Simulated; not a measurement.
# BrCl, one cell by several methods

```yaml
crystal:
  lattice:
    - [4.02554, -2.51507, 0.00000]
    - [4.02554, 2.51507, 0.00000]
    - [0.00000, 0.00000, 7.82112]
  atoms:
    - { symbol: Br, position: [0.00614, 0.99386, 0.62652] }
    - { symbol: Br, position: [0.99386, 0.00614, 0.12652] }
    - { symbol: Cl, position: [0.71749, 0.28251, 0.37348] }
    - { symbol: Cl, position: [0.28251, 0.71749, 0.87348] }
```

Atoms are numbered in the order listed.

The cell is the one relaxed in the Materials Project (mp-1066781), not relaxed further here; entries there can be hypothetical.

All numbers are computed: DFT, r2SCAN, PAW with the program's default frozen-core files, scalar-relativistic; DFT, r2SCAN, all-electron PAW with datasets made for the crystal, scalar-relativistic; DFT, r2SCAN, all-electron LAPW, scalar-relativistic.

For PAW: a Γ-centred 7×7×4 k mesh, Fermi–Dirac smearing of 0.02 eV, cutoff 500 eV, no spin polarisation; the PAW files were made with PBE, and the program remakes their frozen cores for this functional. The crystal-made all-electron datasets (AE datasets) take a cutoff of 280 eV at this cell. LAPW targets a basis error of 1 meV/atom. The runs share mesh, smearing and spin set-up. Plane-wave (PAW) pressures include the program's estimate of the Pulay term.

Stress and pressure are positive in compression.

Levels count from the top of the valence band.

```json
{"quantity": "pressure (GPa)", "PAW": "-0.72", "AE datasets": "-0.71", "LAPW": "-0.71"}
{"quantity": "stress xx (GPa)", "PAW": "-0.46", "AE datasets": "-0.46", "LAPW": "-0.46"}
{"quantity": "stress yy (GPa)", "PAW": "-0.61", "AE datasets": "-0.60", "LAPW": "-0.60"}
{"quantity": "stress zz (GPa)", "PAW": "-1.08", "AE datasets": "-1.06", "LAPW": "-1.06"}
{"quantity": "force on Br1, z (eV/Å)", "PAW": "0.018", "AE datasets": "0.018", "LAPW": "0.019"}
{"quantity": "force on Cl3, y (eV/Å)", "PAW": "-0.097", "AE datasets": "-0.093", "LAPW": "-0.093"}
{"quantity": "band gap (eV)", "PAW": "2.083", "AE datasets": "2.092", "LAPW": "2.092"}
{"quantity": "highest filled level at B0 (eV)", "PAW": "-0.585", "AE datasets": "-0.583", "LAPW": "-0.583"}
{"quantity": "lowest empty level at B0 (eV)", "PAW": "2.490", "AE datasets": "2.499", "LAPW": "2.498"}
{"quantity": "highest filled level at Γ (eV)", "PAW": "-0.129", "AE datasets": "-0.128", "LAPW": "-0.128"}
{"quantity": "lowest empty level at Γ (eV)", "PAW": "2.107", "AE datasets": "2.117", "LAPW": "2.117"}
{"quantity": "field gradient Vzz at Br1 (10²¹ V/m²)", "PAW": "127.29", "AE datasets": "127.36", "LAPW": "–"}
{"quantity": "field gradient Vzz at Cl3 (10²¹ V/m²)", "PAW": "-26.35", "AE datasets": "-26.44", "LAPW": "–"}
```

PAW's pressure differs from the LAPW value by about 0.01 GPa or less.

Cost: 3 timed runs behind this (inputs of 4 atoms) took 44 to 99 s of wall time each, on one thread of Intel Xeon 6975P-C (Granite Rapids). Launch command: `dft run input.yaml --threads 1 --pin off --max-ram 4096MiB --backend cpu --events-out ev --progress --plain --runs-dir out`. The hosts were shared, so the times are rough. The program was a development build.
